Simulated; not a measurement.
HfSeS, a slab with vacuum:

```xyz
6
Lattice="3.7020 0.0000 0.0000 -1.8510 3.2061 0.0000 0.0000 0.0000 24.2557" Properties=species:S:1:pos:R:3 pbc="T T T"
S     0.0000    2.1374    7.5000
Hf    1.8510    1.0687    8.8743
Se    0.0000    0.0000   10.4725
S     0.0000    2.1374   13.7832
Hf    1.8510    1.0687   15.1575
Se    0.0000    0.0000   16.7557
```

Base run:

- Program: an electronic-structure code
- Functional: LDA
- Potentials or basis: all-electron LAPW, scalar-relativistic
- Cutoff: 256 eV (chosen from the basis error)
- Basis error allowed: 0.002 eV/atom
- k mesh: 8 × 8 × 1
- Occupations: fermi-dirac, width 0.05 eV
- Spin: no spin polarisation

Its results: band gap on the k mesh 0.70 eV, indirect (least direct gap 1.46 eV); largest force 0.333 eV/Å.

Task: The run is repeated on the same cell with these changes: functional from LDA to PBE. What comes out?

Result: Band gap on the k mesh 0.83 eV, indirect (least direct gap 1.62 eV); largest force 0.360 eV/Å.

Caveats: spin-orbit coupling is left out, which moves the levels of the heavy elements.

A k mesh can miss the band edges.

Wall times with 6 atoms in the input: LDA single point, 36 s; PBE single point, 41 s. They ran on 8 threads of Intel Xeon at 2.5 GHz (Skylake/Cascade Lake). This isn't a like-for-like benchmark. The hosts were shared with other jobs. The program was a development build.
